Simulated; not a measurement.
# Ta2C: pressure against volume, part 4 of 4

Aim: scale the cell of Ta2C up and down at fixed shape and fractional positions, and get the equilibrium volume and bulk modulus with LAPW, PAW and all-electron datasets made for the crystal.

DFT LDA; a database cell (COD). «Crystal datasets» are all-electron PAW datasets made for this crystal. Earlier steps stand in the parts before.

**12. Volume × 1.04, PAW**

File input.yaml:

```yaml
crystal:
  lattice:
    - [3.1467725374, 0.0, 0.0]
    - [-1.5733862687, 2.7251849573, 0.0]
    - [0.0, 0.0, 5.0114916751]
  atoms:
    - { symbol: Ta, position: [0.3333333333, 0.6666666667, 0.25201] }
    - { symbol: Ta, position: [0.6666666667, 0.3333333333, 0.74799] }
    - { symbol: C, position: [0.0, 0.0, 0.0] }
kpoints:
  mp_grid: { grid: [15, 15, 8] }
scf:
  occupations: { method: fermi_dirac, width: 0.03 }
hamiltonian:
  xc: lda
  pseudopotentials: { kind: paw }
output:
  forces: true
  stress: true
  eigenvalues: true
  efg: { contact_densities: true }
```

Started as:

```console
> dft run input.yaml --threads 1 --pin off --max-ram 4096MiB --backend cpu --events-out ev --progress --plain --runs-dir out
```

Standard output:

```text
Ta: output.efg is read without spin–orbit coupling, which moves field gradients at and beside such atoms by some per cent and up to a factor of two; PAW files take it under magnetization.noncollinear and magnetization.spin_orbit
Engine: dft
Pseudopotentials: kind: paw
Pseudopotential: Ta, paw, valence charge 13, recommended cutoff 420 eV (normal)
Pseudopotential: C, paw, valence charge 4, recommended cutoff 420 eV (normal)
Functional definition: SPW92
  exchange = slater_x
  correlation = pw_c
Crystal: 3 atoms, lattice volume = 42.976 Å³
Basis set: ecut = 420 eV, 845 PW (Γ)
Bands: 19, of which v1, the nominal top of the filled ones, is band 15 counted from 1 (14 counted from 0)
Symmetry: 12 space group operations
Space group: P-3m1 (ITA 164), of the structure as read, at distance tolerance 3.5e-5 Å
k-points: 192 of 1800
Non-local potential: Ta, projectors of the file, l = 0: 3, l = 1: 2, l = 2: 2, l = 3: 1
Non-local potential: C, projectors of the file, l = 0: 2, l = 1: 2, l = 2: 1
PAW form: soft (Blöchl's): semilocal exchange-correlation on the pseudo side does not see the compensation charge
PAW frozen core: Ta, regenerated for the run's functional, and the local potential with it (the file was generated under x = pbe(κ = 0.804, μ = 0.2195149727645171), c = pbe(β = 0.06672455060314922))
PAW frozen core: C, regenerated for the run's functional, and the local potential with it (the file was generated under x = pbe(κ = 0.804, μ = 0.2195149727645171), c = pbe(β = 0.06672455060314922))
PAW one-centre angular grid: Ta, 590 points (default); XC on 64 Gauss nodes
PAW one-centre angular grid: C, 110 points (default); XC on 64 Gauss nodes
Initial density: superposition of atomic densities (neutral atoms: chi_scale 0, normalization atom), corrected by the library's trained network
Initial wavefunctions: pseudopotential atomic-orbital guess
Functional: x = slater, c = lda
SCF iter   1: F=—  HF=-19609.992731 eV  |F-HF|=—  |Δ(HF+E_count)|=         —  Δρ=5.99e-3  dr2=1.00e-2  ethr=1.77e-3  ⟨swp⟩=5.9  Hψ=16795  notcnv=0
preconditioner: auto → Kerker (q_TF=auto, 2.570 Å⁻¹)  [metal: Δε(μ)=0.029 eV  Ē_g=6.840 eV  σ=0.030 eV  W_gap=0.23  n_scr=10 (ndim 8)  ℏωp=21.2 eV  f_vac=0.000  D(μ)=0.64/eV (n_scr^D=2)]
SCF iter   2: F=—  HF=-19609.990872 eV  |F-HF|=—  |Δ(HF+E_count)|=   1.86e-3  Δρ=3.55e-3  dr2=4.08e-3  ethr=3.34e-5  ⟨swp⟩=1.8  Hψ=5565  notcnv=0
SCF iter   3: F=—  HF=-19609.989892 eV  |F-HF|=—  |Δ(HF+E_count)|=   9.80e-4  Δρ=4.80e-4  dr2=9.09e-5  ethr=1.36e-5  ⟨swp⟩=2.1  Hψ=4293  notcnv=0
SCF iter   4: F=—  HF=-19609.989865 eV  |F-HF|=—  |Δ(HF+E_count)|=   2.68e-5  Δρ=1.98e-4  dr2=1.21e-5  ethr=3.03e-7  ⟨swp⟩=2.1  Hψ=4996  notcnv=0
SCF iter   5: F=—  HF=-19609.989862 eV  |F-HF|=—  |Δ(HF+E_count)|=   2.74e-6  Δρ=3.30e-5  dr2=5.20e-7  ethr=4.02e-8  ⟨swp⟩=2.1  Hψ=4632  notcnv=0
SCF iter   6: F=-19609.989862 eV  HF=-19609.989862 eV  |F-HF|=2.33e-8  |Δ(HF+E_count)|=   8.52e-8  Δρ=8.45e-6  dr2=4.37e-8  ethr=3.33e-10  ⟨swp⟩=5.6  Hψ=15608  notcnv=0
SCF 1 converged in 6 iterations: F = -19609.989862 eV  dr2 = 4.37e-8
SCF converged after 6 iterations
Free energy (F): -19609.989862 eV
Harris-Foulkes:  -19609.989862 eV  (|F-HF|=2.33e-8)
Internal energy: -19609.987831 eV  (E = F + TS)
E sigma→0 (E₀):  -19609.988847 eV
Entropy (-TS):   -0.002031 eV (-0.677 meV/atom)
Fermi energy:    17.356141 eV
--- Per-component energies (eV) ---
  E_band       = -224.415255
  E_kinetic    = 817.541576
  E_local      = -1248.538988  (includes V_loc(G=0)·N_el)
  E_nonlocal   = 66.259775
  E_hartree    = 425.113731
  E_xc         = -481.129230
  E_vxc        = -467.134732  (∫ρ·V_xc dr)
  E_paw        = -16388.596886  (= ΣΔE_a)
  E_vpaw       = -242.768953  (= ΣTr[D̂ρ^β])
  E_aug_tail   = 0.000283  (compensation charges beyond the density's cutoff)
  E_ewald      = -2801.218730
  E_core_change = 0.580638  (= ΣΔE_core)
  E_smearing   = -0.002031  (= −TS)
  E_closure    = 0.000000  (closes the sum)
  Σ components = -19609.989862   (vs F -19609.989862, Δ=0.00e0)
--- Forces (eV/Å), atoms counted from 1 ---
  atom   1  Ta     0.00000000     0.00000000    -0.40745487
  atom   2  Ta    -0.00000000     0.00000000     0.40745487
  atom   3  C      0.00000000    -0.00000000     0.00000000
  max |Σ_I F_I| component: 1.31e-31 eV/Å
--- Stress (GPa, compression-positive) ---
      -17.595777       0.000000       0.000000
       -0.000000     -17.595777       0.000000
        0.000000       0.000000     -18.705174
  P = ⅓ Tr σ = -17.9656 GPa (-179.656 kbar)
--- PAW observables at the nuclei: V_zz in 10²¹ V/m², potentials from the cell's mean, atoms counted from 1 ---
  atom   1  Ta V_zz =    -8.147081   η = 0.0000   by run symmetry: allowed
            electrostatic potential = -14498.967129 V   contact ρ = 8123693.883830 e/Å³
  atom   2  Ta V_zz =    -8.147081   η = 0.0000   by run symmetry: allowed
            electrostatic potential = -14498.967129 V   contact ρ = 8123693.883830 e/Å³
  atom   3  C  V_zz =    +0.016504   η = 0.0000   by run symmetry: allowed
            electrostatic potential = -428.845837 V   contact ρ = 852.452365 e/Å³
--- Band table (eV; the first three rows and the last of 192) ---
  k-point 0: bands = ["-50.5489", "-50.4929", "-17.4368", "-16.8551", "-16.8551", "-16.7571", "-16.7571", "-16.6759", "4.7114", "10.7580", "13.9061", "13.9061", "14.3787", "17.3391", "17.8224", "17.8224", "18.4146", "18.4146", "19.5926"]
  k-point 1: bands = ["-50.5468", "-50.4950", "-17.4096", "-16.8515", "-16.8515", "-16.7608", "-16.7608", "-16.7064", "4.7710", "10.6394", "13.8691", "13.8691", "14.4878", "17.1714", "17.6815", "17.6815", "18.5664", "18.5664", "19.8191"]
  k-point 2: bands = ["-50.5408", "-50.5011", "-17.3317", "-16.8410", "-16.8410", "-16.7924", "-16.7714", "-16.7714", "4.9226", "10.3533", "13.7854", "13.7854", "14.7885", "16.7772", "17.3955", "17.3955", "19.0384", "19.0384", "20.2547"]
  k-point 191: bands = ["-50.4870", "-50.4870", "-17.2934", "-17.2934", "-17.1930", "-17.1598", "-16.8162", "-16.8162", "6.6357", "11.8227", "11.8227", "13.3613", "15.9410", "16.2714", "16.2714", "18.5460", "19.6110", "19.6110", "22.1704"]
```

It took 7.7 s on 1 thread of Arm Neoverse V2, shared host; peak memory 0.44 GiB.

Result: pressure -17.97 GPa; no gap; largest force 0.407 eV/Å; Vzz Ta1 -8.15 (η = 0.00), C3 0.02 (η = 0.00) (10²¹ V/m²).

**13. Volume × 1.04, crystal datasets**

input.yaml: that of step 12 with these lines changed.

```diff
@@ -15,3 +15,3 @@
   xc: lda
-  pseudopotentials: { kind: paw }
+  pseudopotentials: { kind: all_electron, datasets: crystal }
 output:
```

Started as:

```console
> dft run input.yaml --threads 1 --pin off --max-ram 4096MiB --backend cpu --events-out ev --progress --plain --runs-dir out
```

Standard output:

```text
hamiltonian.pseudopotentials.datasets: crystal makes datasets for this crystal and solves the spheres of its atoms anew in each pass: cutoff 460.0 eV, the density's 1840.0 eV; for an error of 0.50 meV an atom under PBE, 1.5 meV for the cell; an energy difference from a run of another recipe may be off by several times the error for the cell, under r2SCAN by more, where some 0.1 meV an atom stays at smaller errors; C in spheres of 0.857 Å, 4 of its electrons in bands; Ta in spheres of 1.349 Å, 27 of its electrons in bands
band count auto-derived: 39 (N_el = 58.0; filled up to band 29; 35 by the electrons, moments and atoms)
Ta: output.efg is read without spin–orbit coupling, which moves field gradients at and beside such atoms by some per cent and up to a factor of two; PAW files take it under magnetization.noncollinear and magnetization.spin_orbit
Engine: dft
Pseudopotentials: kind: all_electron
Pseudopotential: Ta, paw, valence charge 27, recommended cutoff 460 eV (normal), Koelling and Harmon's equation, gaussian nucleus
Pseudopotential: C, paw, valence charge 4, recommended cutoff 460 eV (normal), Koelling and Harmon's equation, gaussian nucleus
Functional definition: SPW92
  exchange = slater_x
  correlation = pw_c
Crystal: 3 atoms, lattice volume = 42.976 Å³
Basis set: ecut = 460 eV, 977 PW (Γ)
Bands: 39, of which v1, the nominal top of the filled ones, is band 29 counted from 1 (28 counted from 0)
Symmetry: 12 space group operations
Space group: P-3m1 (ITA 164), of the structure as read, at distance tolerance 3.5e-5 Å
k-points: 192 of 1800
Non-local potential: Ta, projectors of the file, l = 0: 2, l = 1: 2, l = 2: 1, l = 3: 2
Non-local potential: C, projectors of the file, l = 0: 1, l = 1: 1
PAW form: soft (Blöchl's): semilocal exchange-correlation on the pseudo side does not see the compensation charge
PAW one-centre angular grid: Ta, 590 points (default); XC on its mesh's 1817 points in the sphere
PAW one-centre angular grid: C, 110 points (default); XC on its mesh's 1919 points in the sphere
Initial density: superposition of atomic densities (neutral atoms: chi_scale 0, normalization atom)
Initial wavefunctions: pseudopotential atomic-orbital guess
Functional: x = slater, c = lda
iter 1 solved again at ethr=2.75e-2 eV; its pass at ethr=1.00e-1 eV (dr2=1.60e1 eV) is discarded
SCF iter   1: F=—  HF=-849674.039905 eV  |F-HF|=—  |Δ(HF+E_count)|=         —  Δρ=1.51e-1  dr2=1.53e1  ethr=2.75e-2  ⟨swp⟩=2.0  Hψ=35885  notcnv=0
preconditioner: auto → Kerker (q_TF=auto, 2.868 Å⁻¹)  [metal: Δε(μ)=0.019 eV  Ē_g=23.539 eV  σ=0.030 eV  W_gap=0.16  n_scr=22 (ndim 8)  ℏωp=41.6 eV  f_vac=0.000  D(μ)=0.70/eV (n_scr^D=2)]
SCF iter   2: F=—  HF=-849670.992244 eV  |F-HF|=—  |Δ(HF+E_count)|=    3.05e0  Δρ=6.85e-2  dr2=3.14e0  ethr=2.64e-2  ⟨swp⟩=3.1  Hψ=15772  notcnv=0  defer=2
iter 3 solved again at ethr=3.50e-4 eV; its pass at ethr=5.42e-3 eV (dr2=2.03e-1 eV) is discarded
SCF iter   3: F=—  HF=-849669.994008 eV  |F-HF|=—  |Δ(HF+E_count)|=   9.98e-1  Δρ=2.39e-2  dr2=2.03e-1  ethr=3.50e-4  ⟨swp⟩=2.0  Hψ=33233  notcnv=0
SCF iter   4: F=—  HF=-849669.996896 eV  |F-HF|=—  |Δ(HF+E_count)|=   2.89e-3  Δρ=1.07e-2  dr2=2.90e-2  ethr=3.50e-4  ⟨swp⟩=3.1  Hψ=18547  notcnv=0
SCF iter   5: F=—  HF=-849670.011943 eV  |F-HF|=—  |Δ(HF+E_count)|=   1.50e-2  Δρ=2.82e-3  dr2=1.97e-3  ethr=5.01e-5  ⟨swp⟩=3.0  Hψ=16595  notcnv=0
SCF iter   6: F=—  HF=-849670.009510 eV  |F-HF|=—  |Δ(HF+E_count)|=   2.43e-3  Δρ=7.16e-4  dr2=1.74e-4  ethr=3.39e-6  ⟨swp⟩=3.0  Hψ=18180  notcnv=0
SCF iter   7: F=—  HF=-849670.012887 eV  |F-HF|=—  |Δ(HF+E_count)|=   3.38e-3  Δρ=3.27e-4  dr2=2.80e-5  ethr=3.00e-7  ⟨swp⟩=3.0  Hψ=20513  notcnv=0
SCF iter   8: F=—  HF=-849670.012892 eV  |F-HF|=—  |Δ(HF+E_count)|=   5.89e-6  Δρ=8.93e-5  dr2=4.75e-6  ethr=4.83e-8  ⟨swp⟩=2.0  Hψ=13091  notcnv=0
SCF iter   9: F=—  HF=-849670.012892 eV  |F-HF|=—  |Δ(HF+E_count)|=   3.69e-7  Δρ=1.56e-5  dr2=2.73e-7  ethr=8.20e-9  ⟨swp⟩=3.0  Hψ=13842  notcnv=0
SCF iter  10: F=—  HF=-849670.012892 eV  |F-HF|=—  |Δ(HF+E_count)|=   7.99e-8  Δρ=4.67e-6  dr2=2.72e-8  ethr=4.71e-10  ⟨swp⟩=3.0  Hψ=14031  notcnv=0
SCF iter  11: F=-849670.012892 eV  HF=-849670.012892 eV  |F-HF|=3.61e-9  |Δ(HF+E_count)|=   1.46e-8  Δρ=1.87e-6  dr2=2.55e-9  ethr=4.69e-11  ⟨swp⟩=3.0  Hψ=14246  notcnv=0
SCF 1 converged in 11 iterations: F = -849670.012892 eV  dr2 = 2.55e-9
  Residual-converged pass: ⟨swp⟩=2.0  Hψ=10052  notcnv=0  max |occ|·‖R‖ = 6.4e-6 eV (tolerance 6.5e-6 eV)  dr2=2.54e-9  dr2_onsite=5.15e-9  max |Δocc| = 4.2e-10
SCF converged after 11 iterations
Free energy (F): -849670.012892 eV
Harris-Foulkes:  -849670.012892 eV  (|F-HF|=3.61e-9)
Internal energy: -849670.010854 eV  (E = F + TS)
E sigma→0 (E₀):  -849670.011873 eV
Entropy (-TS):   -0.002038 eV (-0.679 meV/atom)
Past the cutoff: the bands carry plane waves up to 1.75 times it, of which those up to 1.5 times it add -0.000463 eV an atom, each by itself; the spheres take 0.000486 eV an atom off the energy for waves past 1.75 times it
By the cutoff:   a pressure is off by up to 0.011 GPa (1.2 times the spheres' own share and the shells' term, over an atom's volume, and 0.004 GPa: a bound that held against runs at twice the plane waves)
Past the cutoffs: a stress includes 0.0105 GPa for waves and charges beyond them, in addition to the slope of what the spheres take
In the spheres:  the bands' charges fall short by 2.6e-7 e at most (sound up to 1e-3)
Fermi energy:    22.570266 eV
--- Per-component energies (eV) ---
  The terms above E_closure are by the made datasets' own strengths, without shells solved beside the bands.
--- Forces (eV/Å), atoms counted from 1 ---
  atom   1  Ta    -0.00000000     0.00000000    -0.40832196
  atom   2  Ta     0.00000000     0.00000000     0.40832196
  atom   3  C      0.00000000    -0.00000000     0.00000000
  max |Σ_I F_I| component: 3.70e-17 eV/Å
--- Stress (GPa, compression-positive) ---
      -17.573906       0.000000       0.000000
       -0.000000     -17.573906       0.000000
        0.000000       0.000000     -18.712346
  P = ⅓ Tr σ = -17.9534 GPa (-179.534 kbar)
--- PAW observables at the nuclei: V_zz in 10²¹ V/m², potentials from the cell's mean, atoms counted from 1 ---
  atom   1  Ta V_zz =    -8.006387   η = 0.0000   by run symmetry: allowed
            electrostatic potential = -14493.014261 V   contact ρ = 8119561.982988 e/Å³
  atom   2  Ta V_zz =    -8.006387   η = -0.0000   by run symmetry: allowed
            electrostatic potential = -14493.014261 V   contact ρ = 8119561.982988 e/Å³
  atom   3  C  V_zz =    +0.011082   η = 0.0000   by run symmetry: allowed
            electrostatic potential = -426.794404 V   contact ρ = 852.599727 e/Å³
--- Band table (eV; the first three rows and the last of 192) ---
  k-point 0: bands = ["-45.3295", "-45.2734", "-12.2264", "-11.6426", "-11.6426", "-11.5440", "-11.5440", "-11.4650", "2.8067", "2.8106", "2.8288", "2.8288", "2.8313", "2.8392", "2.8392", "2.8474", "2.8474", "2.8539", "2.8540", "2.8560", "2.8657", "2.8657", "9.9345", "15.9762", "19.1266", "19.1266", "19.6005", "22.5517", "23.0356", "23.0356", "23.6263", "23.6263", "24.8062", "24.8062", "25.3578"]
  k-point 1: bands = ["-45.3273", "-45.2756", "-12.1993", "-11.6389", "-11.6389", "-11.5478", "-11.5478", "-11.4956", "2.8064", "2.8104", "2.8275", "2.8275", "2.8324", "2.8378", "2.8378", "2.8495", "2.8495", "2.8533", "2.8541", "2.8559", "2.8664", "2.8664", "9.9944", "15.8578", "19.0892", "19.0892", "19.7091", "22.3843", "22.8948", "22.8948", "23.7778", "23.7778", "25.0325", "25.0325", "25.5813"]
  k-point 2: bands = ["-45.3213", "-45.2817", "-12.1214", "-11.6284", "-11.6284", "-11.5816", "-11.5584", "-11.5584", "2.8059", "2.8095", "2.8255", "2.8255", "2.8341", "2.8341", "2.8353", "2.8516", "2.8543", "2.8545", "2.8545", "2.8557", "2.8674", "2.8674", "10.1469", "15.5720", "19.0051", "19.0051", "20.0084", "21.9911", "22.6090", "22.6090", "24.2499", "24.2499", "25.4681", "25.4681", "26.0693"]
  k-point 191: bands = ["-45.2676", "-45.2676", "-12.0815", "-12.0815", "-11.9803", "-11.9471", "-11.6052", "-11.6052", "2.8200", "2.8200", "2.8331", "2.8377", "2.8377", "2.8413", "2.8424", "2.8424", "2.8428", "2.8465", "2.8469", "2.8469", "2.8616", "2.8616", "11.8679", "17.0415", "17.0415", "18.5806", "21.1570", "21.4894", "21.4894", "23.7607", "24.8242", "24.8242", "27.3834", "27.3834", "29.6078"]
```

Wall time 99 s (1 thread of Arm Neoverse V2, shared host); peak memory 1.7 GiB.

This run gives: pressure -17.95 GPa; no gap; largest force 0.408 eV/Å; Vzz Ta1 -8.01 (η = 0.00), C3 0.01 (η = 0.00) (10²¹ V/m²).

**14. All volumes together**

```
          method  volume (Å³/atom)  F above the lowest (meV/atom)  pressure (GPa)  largest force (eV/Å)  Vzz Ta1 (10²¹ V/m²)  Vzz C3 (10²¹ V/m²)
            LAPW            12.948                           12.1           10.30                 0.501                    –                   –
            LAPW            13.499                            0.0           -2.80                 0.092                    –                   –
            LAPW            13.912                           18.1          -10.98                 0.173                    –                   –
            LAPW            14.325                           55.6          -17.95                 0.409                    –                   –
             PAW            12.948                           12.8           10.59                 0.513                -8.61               -0.03
             PAW            13.499                            0.0           -2.67                 0.099                -8.44               -0.01
             PAW            13.912                           17.8          -10.92                 0.169                -8.29                0.01
             PAW            14.325                           55.3          -17.97                 0.407                -8.15                0.02
crystal datasets            12.948                              –           10.29                 0.501                -8.45               -0.03
crystal datasets            13.499                              –           -2.81                 0.093                -8.27               -0.01
crystal datasets            13.912                              –          -10.98                 0.173                -8.14                0.00
crystal datasets            14.325                              –          -17.95                 0.408                -8.01                0.01
```

**15. Outcome**

What follows sums up all 4 parts.

| quantity | value |
| --- | --- |
| equilibrium volume (LAPW) | 13.371 Å³/atom |
| bulk modulus (LAPW) | 300 GPa |
| its pressure derivative (LAPW) | 4.1 |
| equilibrium volume (PAW) | 13.378 Å³/atom |
| bulk modulus (PAW) | 303 GPa |
| its pressure derivative (PAW) | 4.1 |
| equilibrium volume (crystal datasets) | 13.371 Å³/atom |
| bulk modulus (crystal datasets) | 300 GPa |
| its pressure derivative (crystal datasets) | 4.1 |

What this shows: By LAPW, the pressure vanishes at 13.37 Å³/atom (-2.9 % from the starting cell) and the bulk modulus there is 300 GPa (Birch-Murnaghan, third order). Shape and positions are held, so a fully relaxed modulus can be lower. PAW's volume lies +0.06 % and its modulus +0.9 % from LAPW's. No thermal or zero-point expansion is included. Spin-orbit coupling is left out, though the cell holds Ta; in elements this heavy it can shift bands and gaps by tenths of an eV.
